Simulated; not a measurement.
# GaP: pressure and energy above lowest point against volume scale

Results calculated with an electronic-structure code, not measured. Free energy against uniform scaling of the volume at fixed shape and fractions; periodic cell, basis, potentials, k mesh and filling as listed.

The cell before it is scaled or strained (space group P6_3mc, No. 186):
```
cell vectors (Å)
   3.8545     0.0000     0.0000
  -1.9272     3.3381     0.0000
   0.0000     0.0000     6.3540
atoms (fractions of the cell vectors)
Ga  0.66667  0.33333  0.50005
Ga  0.33333  0.66667  0.00005
P   0.66667  0.33333  0.87395
P   0.33333  0.66667  0.37395
```

Settings of every row: functional PBEsol; dispersion none; potentials PAW; wave cutoff 510 eV; density cutoff 2040 eV; k mesh 6x6x4; k shift 0x0x0; occupations fixed; smearing width 0 eV; spin none.

Limits: the cell comes from a prototype or a list of computed structures and needn't be the stable phase.

```
row  volume scale  V (Å³/atom)  pressure (GPa)  energy above lowest point (meV/atom)
  1        0.9406       19.225            4.19                                    10
  2        0.9703       19.832            1.19                                     0
  3             1       20.439           -1.36                                   0.5
  4        1.0297       21.046               ?                                     ?
  5        1.0594       21.653           -5.34                                  26.7
```

Question: what pressure and energy above lowest point should row 4 give?

Worked fit of pressure. Take u = (V_r/V)^(2/3) − 1 with V_r = 20.136 Å³ an atom, which is twice the finite (Eulerian) strain; such expansions in the strain, on which the Birch-Murnaghan equation of state is built, carry the rest volume and the bulk modulus. The shown rows have u = 0.03135, 0.01019, -0.00991, -0.04727. Least squares give pressure = −0.139 + 126.88 × u + 356.5 × u² GPa; a straight line predicts inner rows, each left out in turn, worse (root mean square 0.35 against 0.0027 GPa). All shown rows lie on it to the printed digit. The pressure vanishes at u = 0.0011, or V = 20.1 Å³ an atom, and there the bulk modulus at fixed shape and fractions is B = −V dP/dV = (2/3)(1 + u) dP/du = 85.2 GPa. Letting shape and atoms relax would as a rule lower it, by much in layered, chain or molecular crystals. The withheld row has u = -0.02904, so the fit gives −0.139 + 126.88 × (-0.02904) + 356.5 × (-0.02904)² = -3.52 GPa.

The calculation gave -3.51 GPa. The fit lies 0.01 GPa (0.1 % of the column's range) below it, one unit of the last digit.

Worked fit of energy above lowest point. Take u = (V_r/V)^(2/3) − 1 with V_r = 20.136 Å³ an atom, which is twice the finite (Eulerian) strain; such expansions in the strain, on which the Birch-Murnaghan equation of state is built, carry the rest volume and the bulk modulus. The shown rows have u = 0.03135, 0.01019, -0.00991, -0.04727. Least squares give energy above lowest point = −0.94 − 23.7 × u + 11871 × u² meV/atom; a straight line predicts inner rows, each left out in turn, worse (root mean square 12 against 0.1 meV/atom). The rows lie off it by 0.0, -0.1, 0.0, 0.0. Its lowest point lies at u = 0.0010, or V = 20.11 Å³ an atom, and the curvature there gives the bulk modulus at fixed shape and fractions, B = (4/9)(1 + u)² E″(u)/V = 84.3 GPa. Letting shape and atoms relax would as a rule lower it, by much in layered, chain or molecular crystals. The withheld row has u = -0.02904, so the fit gives −0.94 − 23.7 × (-0.02904) + 11871 × (-0.02904)² = 9.8 meV/atom.

The calculation gave 9.8 meV/atom. The fit meets it to the printed digit.

Time and hardware: 5 timed runs behind this (inputs of 4 atoms) took 4.9 to 7.4 s of wall time each (median 5.9 s), on one thread of Intel Xeon at 2.3 GHz. The hosts were shared with other jobs. The program was a development build.
